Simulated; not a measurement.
Here is a calculation.

input.yaml

```yaml
crystal:
  lattice:
    - [3.3385202152, 0.0, 0.0]
    - [-1.6692601076, 2.8912433174, 0.0]
    - [0.0, 0.0, 12.55107349]
  atoms:
    - { symbol: Ta, position: [0.0, 0.0, 0.75] }
    - { symbol: Ta, position: [0.0, 0.0, 0.25] }
    - { symbol: S, position: [0.3333333333, 0.6666666667, 0.37346722] }
    - { symbol: S, position: [0.6666666667, 0.3333333333, 0.87346722] }
    - { symbol: S, position: [0.6666666667, 0.3333333333, 0.62653278] }
    - { symbol: S, position: [0.3333333333, 0.6666666667, 0.12653278] }
hamiltonian:
  xc: pbesol
  pseudopotentials: { kind: paw }
  dispersion: d3bj
kpoints:
  mp_grid: { grid: [9, 9, 3] }
scf:
  occupations: { method: fermi_dirac, width: 0.05 }
output:
  forces: true
  stress: true
relax:
  f_tol: 0.01
  max_steps: 40
  cell: { stress_tol: 0.05 }
```

Potentials or basis: built-in PAW.

The run is started by

```bash
$ dft run input.yaml --threads 2 --pin off --max-ram 5632MiB --backend cpu --events-out ev --progress --plain --runs-dir out
```

Question: What does it give for the space group after relaxing (to 0.05 Å)?

Answer: P6_3/mmc (No. 194).

Question: Predict the relaxed volume.

Answer: 17.23 Å³/atom.

Final structure:
```xyz
6
Lattice="3.2582 0.0000 0.0000 -1.6291 2.8217 0.0000 0.0000 0.0000 11.2448" Properties=species:S:1:pos:R:3 pbc="T T T"
Ta    0.0000    0.0000    8.4336
Ta    0.0000    0.0000    2.8112
S     0.0000    1.8811    4.3711
S     1.6291    0.9406    9.9935
S     1.6291    0.9406    6.8738
S     0.0000    1.8811    1.2514
```

Caveat: the PAW data sets come from PBE, with cores solved anew for the run's functional, which leaves a small shift of forces and pressure. Spin-orbit coupling is left out, which matters for the levels of Ta.

Cost: the PBEsol+D3(BJ) cell relaxation behind this (6 atoms in its input) needed 80 s of wall time on 2 threads of Intel Xeon at 2.5 GHz (Skylake/Cascade Lake), with a peak memory of 0.45 GiB. The host was shared, so the time is rough. The program was a development build.
